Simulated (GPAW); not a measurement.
Al3Cu:

```
CELL_PARAMETERS angstrom
3.92415 0.00000 0.00000
0.00000 3.92415 0.00000
0.00000 0.00000 3.92415
ATOMIC_POSITIONS crystal
Cu 0.00000 0.00000 0.00000
Al 0.50000 0.50000 0.00000
Al 0.50000 0.00000 0.50000
Al 0.00000 0.50000 0.50000
```

The cell comes from a database or a generator and needn't be the stable form of this composition.

```yaml
Program: GPAW 26.7.0
Task: relaxation of cell and atoms
Functional: PBEsol
Dispersion: D3(BJ)+ATM
Potentials_or_basis: PAW data sets generated in the run's folder for this functional
Cutoff: 600 eV
Basis: pw
k_mesh: 7 × 7 × 7
Occupations: fermi-dirac, width 0.05 eV
Spin: no spin polarisation
```

At the start: pressure -5.4 GPa; volume 15.11 Å³/atom.

Q: How do energy, volume and symmetry change on relaxing?

A: Over 4 steps the energy falls by 14.1 meV/atom and the volume is 14.30 Å³/atom (-5.3 %); space group Pm-3m (No. 221, to 0.05 Å).

The path:
| step | energy change (eV) | largest force (eV/Å) | pressure (GPa) | volume (Å³) |
| --- | --- | --- | --- | --- |
| 1 | 0.0000 | 0.0000 | -5.36 | 60.43 |
| 2 | -0.0105 | 0.0000 | -4.89 | 60.10 |
| 3 | -0.0563 | 0.0000 | 0.38 | 57.01 |
| 4 | -0.0566 | 0.0000 | -0.02 | 57.22 |

Final structure:
```
Cu Al
1.0
     3.85339    0.00000    0.00000
     0.00000    3.85339    0.00000
     0.00000    0.00000    3.85339
Cu Al
1 3
Direct
  0.00000 0.00000 0.00000
  0.50000 0.50000 0.00000
  0.50000 0.00000 0.50000
  0.00000 0.50000 0.50000
```

Caveat: with this Cu data set, volumes or pressures lay over 1.5 % or 2 GPa off other programs in two to four cells of ten; the real-space grid changes only in steps as the cell moves; pairwise dispersion overbinds metals, which lowers pressure and volume.

The GPAW run behind this (4 atoms in its input) took 87 s of wall time on one thread of Arm Neoverse V1. The host was shared with other jobs, which can slow a run.
